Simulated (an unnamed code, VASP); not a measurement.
# Cross-check of BaTiO3 (Barioperovskite) between VASP and the unnamed code

One calculation is typed for both programs; each brings its own data sets. How far apart do they land? The cell is taken from a series of runs on this material, whose earlier steps may have relaxed, scaled, displaced or heated it; both programs get it as it stands.

Main program and level: unnamed code; plane waves, with VASP 6.6.1 beside it; HSE06 with D3(BJ).

**1. Set-up**

Symmetry: Amm2, No. 38, orthorhombic system. Conventional cell: a = 3.962 Å, b = 5.679 Å, c = 5.703 Å, α = 90.00°, β = 90.00°, γ = 90.00°. Nearest to Ba lie 12 O at 2.77 to 2.94 Å. Nearest to Ti lie 6 O at 1.86 to 2.17 Å. O has 2 Ti at 1.99 Å and 4 Ba at 2.77 to 2.94 Å nearest. Nearest to O lie 2 Ti at 1.86 to 2.17 Å and 4 Ba at 2.79 to 2.86 Å. Farther neighbours and most contacts between anions are not listed.

**2. VASP: single point, HSE06 with D3(BJ)**

With cell and atoms fixed, the geometry can't cause a difference; cores, projectors, grids and the points listed under the comparison can.

Lines of VASP's logs that name or quote its potential files are left out.

The run reads the wave functions of an earlier VASP run, which isn't shown here.

Contents of INCAR:

```
SYSTEM = BaTiO3
PREC = Accurate
ENCUT = 520
EDIFF = 1E-06
NELM = 100
ISMEAR = 0
SIGMA = 0.01
LREAL = .FALSE.
ALGO = Normal
LHFCALC = .TRUE.
AEXX = 0.25
GGA = PE
HFSCREEN = 0.208
IVDW = 12
VDW_S6 = 1
VDW_S8 = 2.31
VDW_A1 = 0.383
VDW_A2 = 5.685
LASPH = .TRUE.
NBANDS = 26
PRECFOCK = Fast
LORBIT = 11
LWAVE = .FALSE.
LCHARG = .FALSE.
KPAR = 8
ISIF = 2
```

Contents of POSCAR:

```
BaTiO3
1.0
    3.9616987028      0.0000000000      0.0000000000
    0.0000000000      2.8396615203      2.8513716473
    0.0000000000     -2.8396615203      2.8513716473
Ba Ti O
1 1 3
Direct
    0.0000000000      0.0067994234      0.0067994234
    0.5000000000      0.5209446449      0.5209446449
    0.0000000000      0.4917484890      0.4917484890
    0.5000000000      0.4941186891      0.9832687536
    0.5000000000      0.9832687536      0.4941186891
```

Contents of KPOINTS:

```
Automatic mesh
0
Gamma
4 4 4
0 0 0
```

The projector-augmented-wave data sets are Ba_sv, Ti_sv and O (PBE family, release 64).

Started as:

```
$ mpirun -np 8 vasp_std
```

Numbers of over 12 decimals in the logs are rounded to 6 here.

What it wrote:

```text
[banner, memory and clock lines left out]
running    8 mpi-ranks, on    1 nodes
 distrk:  each k-point on    1 cores,    8 groups
 distr:  one band on    1 cores,    1 groups

 POSCAR found type information on POSCAR BaTiO
 POSCAR found :  3 types and       5 ions
|                                                                             |
|           W    W    AA    RRRRR   N    N  II  N    N   GGGG   !!!           |
|           W    W   A  A   R    R  NN   N  II  NN   N  G    G  !!!           |
|           W    W  A    A  R    R  N N  N  II  N N  N  G       !!!           |
|           W WW W  AAAAAA  RRRRR   N  N N  II  N  N N  G  GGG   !            |
|           WW  WW  A    A  R   R   N   NN  II  N   NN  G    G                |
|           W    W  A    A  R    R  N    N  II  N    N   GGGG   !!!           |
|                                                                             |
|     For optimal performance we recommend to set                             |
|       NCORE = 2 up to number-of-cores-per-socket                            |
|     NCORE specifies how many cores store one orbital (NPAR=cpu/NCORE).      |
|     This setting can greatly improve the performance of VASP for DFT.       |
|     The default, NCORE=1 might be grossly inefficient on modern             |
|     multi-core architectures or massively parallel machines. Do your        |
|     Unfortunately you need to use the default for GW and RPA                |
|     calculations (for HF NCORE is supported but not extensively tested      |
|     yet).                                                                   |
|                                                                             |

 LDA part: xc-table for (Slater+PW92), standard interpolation
 found WAVECAR, reading the header
 POSCAR, INCAR and KPOINTS ok, starting setup
 FFT: planning ... GRIDC
 FFT: planning ... GRID_SOFT
 FFT: planning ... GRID
 reading WAVECAR
 the WAVECAR file was read successfully
 initial charge from wavefunction
 entering main loop
       N       E                     dE             d eps       ncg     rms          rms(c)
DAV:   1    -0.486071552565E+02   -0.48607E+02   -0.19017E+00  1286   0.125E+01    0.342E+00
DAV:   2    -0.484216966094E+02    0.18546E+00   -0.53777E-01  1248   0.963E+00    0.810E-01
DAV:   3    -0.484467118013E+02   -0.25015E-01   -0.62524E-02  1612   0.175E+00    0.764E-01
DAV:   4    -0.484408139208E+02    0.58979E-02   -0.26856E-02  1460   0.167E+00    0.346E-01
DAV:   5    -0.484416630570E+02   -0.84914E-03   -0.19819E-03  1284   0.340E-01    0.190E-01
DAV:   6    -0.484414359313E+02    0.22713E-03   -0.85720E-04  1548   0.274E-01    0.108E-01
DAV:   7    -0.484414571375E+02   -0.21206E-04   -0.14929E-04  1344   0.129E-01    0.705E-02
DAV:   8    -0.484414592315E+02   -0.20940E-05   -0.43535E-05  1434   0.724E-02    0.426E-02
DAV:   9    -0.484414629041E+02   -0.36726E-05   -0.59743E-06  1330   0.243E-02    0.239E-02
DAV:  10    -0.484414650194E+02   -0.21153E-05   -0.30115E-06  1086   0.132E-02    0.147E-02
DAV:  11    -0.484414662923E+02   -0.12729E-05   -0.76688E-07   668   0.831E-03    0.924E-03
DAV:  12    -0.484414669891E+02   -0.69680E-06   -0.46356E-07   632   0.568E-03
   1 F= -.50248912E+02 E0= -.50248912E+02  d E =0.000000E+00
```

Parts of OUTCAR (step 2):

```text
ion  position               nearest neighbor table
   1  0.000  0.007  0.007-   3 2.77   4 2.79   5 2.79   4 2.79   5 2.79   3 2.84   3 2.84   5 2.86
                             4 2.86   5 2.86   4 2.86   3 2.94   2 3.41   2 3.41   2 3.46   2 3.46
   2  0.500  0.521  0.521-   4 1.86   5 1.86   3 1.99   3 1.99   5 2.17   4 2.17   1 3.41   1 3.41
                             1 3.46   1 3.46   1 3.46   1 3.46   1 3.54   1 3.54
   3  0.000  0.492  0.492-   2 1.99   2 1.99   1 2.77   1 2.84   1 2.84   1 2.94
   4  0.500  0.494  0.983-   2 1.86   2 2.17   1 2.79   1 2.79   1 2.86   1 2.86
   5  0.500  0.983  0.494-   2 1.86   2 2.17   1 2.79   1 2.79   1 2.86   1 2.86

  LATTYP: Found a base centered orthorhombic cell.
 ALAT       =     5.6793230406
 B/A-ratio  =     1.0041237756
 C/A-ratio  =     0.6975653039

 Subroutine GETGRP returns: Found  4 space group operations
 (whereof  4 operations were pure point group operations)

The static configuration has the point symmetry C_2v.

 Found     21 irreducible k-points:

   k-points           NKPTS =     21   k-points in BZ     NKDIM =     64   number of bands    NBANDS=     26

   dimension x,y,z NGX =    30 NGY =   30 NGZ =   30
   dimension x,y,z NGXF=    60 NGYF=   60 NGZF=   60

   ENCUT  =  520.0 eV  38.22 Ry    6.18 a.u.   7.37  7.48  7.48*2*pi/ulx,y,z

   NELECT =      40.0000    total number of electrons

 k-points in reciprocal lattice and weights: Automatic mesh
   0.00000000  0.00000000  0.00000000       0.016
   0.25000000  0.00000000  0.00000000       0.031
   0.50000000  0.00000000  0.00000000       0.016
   0.00000000  0.25000000  0.00000000       0.062
   0.25000000  0.25000000  0.00000000       0.125
   0.50000000  0.25000000  0.00000000       0.062
   0.00000000  0.50000000  0.00000000       0.031
   0.25000000  0.50000000  0.00000000       0.062
   0.50000000  0.50000000  0.00000000       0.031
[...]
0.25000000  0.50000000  0.50000000       0.031
   0.50000000  0.50000000  0.50000000       0.016

  exchange ACFDT corr.  =         0.00000000  see jH, gK, PRB 81, 115126

 average (electrostatic) potential at core
       1 -29.3268       2 -72.0131       3 -63.3223       4 -63.4676       5 -63.4676

 E-fermi :   2.9917

 k-point     1 :       0.0000    0.0000    0.0000
  band No.  band energies     occupation
    ...
     16       1.3681      2.00000
     17       1.5689      2.00000
     18       2.3281      2.00000
     19       2.3351      2.00000
     20       2.3997      2.00000
     21       6.3883      0.00000
     22       6.5644      0.00000
     23       6.6522      0.00000
     24       8.5658      0.00000
     25       8.6217      0.00000
    ...

 k-point     2 :       0.2500    0.0000    0.0000
  band No.  band energies     occupation
    ...
     16       0.8411      2.00000
     17       1.2491      2.00000
     18       1.3880      2.00000
     19       2.0216      2.00000
     20       2.1127      2.00000
     21       6.6848      0.00000
     22       7.1984      0.00000
     23       7.3334      0.00000
     24       8.6172      0.00000
     25       9.7674      0.00000
    ...

 k-point     3 :       0.5000    0.0000    0.0000
  band No.  band energies     occupation
    ...
     16       0.5002      2.00000
     17       1.0046      2.00000
     18       1.1104      2.00000
     19       1.5837      2.00000
     20       1.6936      2.00000
     21       6.7931      0.00000
     22       8.0795      0.00000
     23       8.2505      0.00000
     24       8.5619      0.00000
     25      10.3455      0.00000
    ...

 Edisp (eV)   -1.80744

  Total      -1.46458    -1.47959    -1.38707     0.00000     0.00000     0.00000
  in kB     -36.57576   -36.95043   -34.63999     0.00000     0.00000     0.00000
  external pressure =      -36.06 kB  Pullay stress =        0.00 kB

  energy-cutoff  :      520.00
  volume of cell :       64.16
      direct lattice vectors                 reciprocal lattice vectors
     3.961698703  0.000000000  0.000000000     0.252416974  0.000000000  0.000000000
     0.000000000  2.839661520  2.851371647     0.000000000  0.176077323  0.175354202
     0.000000000 -2.839661520  2.851371647     0.000000000 -0.176077323  0.175354202

 POSITION                                       TOTAL-FORCE (eV/Angst)
 -----------------------------------------------------------------------------------
      0.00000      0.00000      0.03878         0.000000      0.000000     -0.010169
      1.98085      0.00000      2.97081         0.000000      0.000000      0.226894
      0.00000      0.00000      2.80432         0.000000      0.000000      0.020037
      1.98085     -1.38902      4.21258         0.000000      0.140904     -0.118381
      1.98085      1.38902      4.21258         0.000000     -0.140904     -0.118381
 -----------------------------------------------------------------------------------
    total drift:                               -0.000001     -0.000003      0.011298

  FREE ENERGIE OF THE ION-ELECTRON SYSTEM (eV)
  ---------------------------------------------------
  free  energy   TOTEN  =       -50.2489118632 eV

  energy  without entropy=      -50.2489118632  energy(sigma->0) =      -50.24891186

 total charge
# of ion       s       p       d       tot
------------------------------------------
    1        2.005   5.659   0.295   7.959
    2        2.225   6.295   1.637  10.157
    3        1.566   3.513   0.000   5.079
    4        1.569   3.510   0.000   5.079
    5        1.569   3.510   0.000   5.079
--------------------------------------------------
tot          8.934  22.487   1.932  33.353

[... 3 further parts left out ...]
```

Harder data sets than Ba_sv exist (the GW ones), and pressures, volumes and forces can shift noticeably with them.

[end of part 1 of 2]

[Lines on the potential files, build, host, timing and source positions are cut from VASP's logs without a mark.]

[Logs are printed without paths, hosts, clocks, repeated set-up lines and the standing remarks that a program may print on its own settings, such as how far it seeks lower states.]

[Hosts, paths, dates, database ids (printed as entryN), source tags and the programs' standing remarks are cut or masked in the printed files.]

[VASP runs that did not converge can be left out without a line of their own.]
